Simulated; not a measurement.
Density of states of SiO2 (Ima2, a = 9.841 Å, b = 8.542 Å, c = 5.103 Å, α = 90.00°, β = 90.00°, γ = 90.00°), in states per eV and primitive cell, averaged over bins of 0.4 eV. Method: DFT r2SCAN, scalar-relativistic, plane waves, PAW.

Settings: cutoff 500 eV, Γ-centred mesh 6×6×6 on the computed 12-atom cell, Gaussian smearing of 0.02 eV; no spin polarisation.

The cell is relaxed at this level. The states (both spins) are summed by tetrahedra on a 9×9×9 mesh at the self-consistent density. Energies are bin centres; the table starts no lower than −8 eV and ends at 6 eV, or lower where the solved bands end.

The gap is 6.45 eV at this level, with the zero inside it.

```tsv
E − E_F (eV)	total	O 2p	Si 3p	O 2s	Si 3s
-6.45	9.16	7.40	0.99	0.56	0.04
-6.05	3.06	2.70	0.21	0.08	0.00
-5.65	11.08	10.10	0.55	0.16	0.01
-5.25	10.23	9.45	0.43	0.13	0.01
-4.85	13.72	12.86	0.45	0.13	0.01
-4.45	12.75	12.04	0.33	0.16	0.01
-4.05	6.32	6.05	0.10	0.07	0.01
-3.65	7.46	7.24	0.07	0.06	0.01
-3.25	6.23	6.15	0.02	0.01	0.00
-2.85	0.00	0.00	0.00	0.00	0.00
-2.45	0.00	0.00	0.00	0.00	0.00
-2.05	0.00	0.00	0.00	0.00	0.00
-1.65	0.00	0.00	0.00	0.00	0.00
-1.25	0.00	0.00	0.00	0.00	0.00
-0.85	0.00	0.00	0.00	0.00	0.00
-0.45	0.00	0.00	0.00	0.00	0.00
-0.05	0.00	0.00	0.00	0.00	0.00
0.35	0.00	0.00	0.00	0.00	0.00
0.75	0.00	0.00	0.00	0.00	0.00
1.15	0.00	0.00	0.00	0.00	0.00
1.55	0.00	0.00	0.00	0.00	0.00
1.95	0.00	0.00	0.00	0.00	0.00
2.35	0.00	0.00	0.00	0.00	0.00
2.75	0.00	0.00	0.00	0.00	0.00
3.15	0.03	0.00	0.00	0.00	0.01
3.55	0.41	0.01	0.04	0.06	0.15
3.95	0.73	0.03	0.14	0.11	0.23
4.35	1.08	0.06	0.26	0.16	0.29
4.75	1.14	0.07	0.34	0.16	0.24
5.15	1.75	0.11	0.62	0.22	0.26
5.55	2.12	0.13	0.76	0.26	0.28
```

The columns after the total are the Löwdin projections on the occupied valence shells of the potentials. The rest of the total lies in shells that are empty in the free atom, which aren't projected, and between the atoms.

This form isn't the usual stable structure of the compound.

Cost: 1 run of about 11 core-minutes, on Arm Neoverse V1 (shared hosts).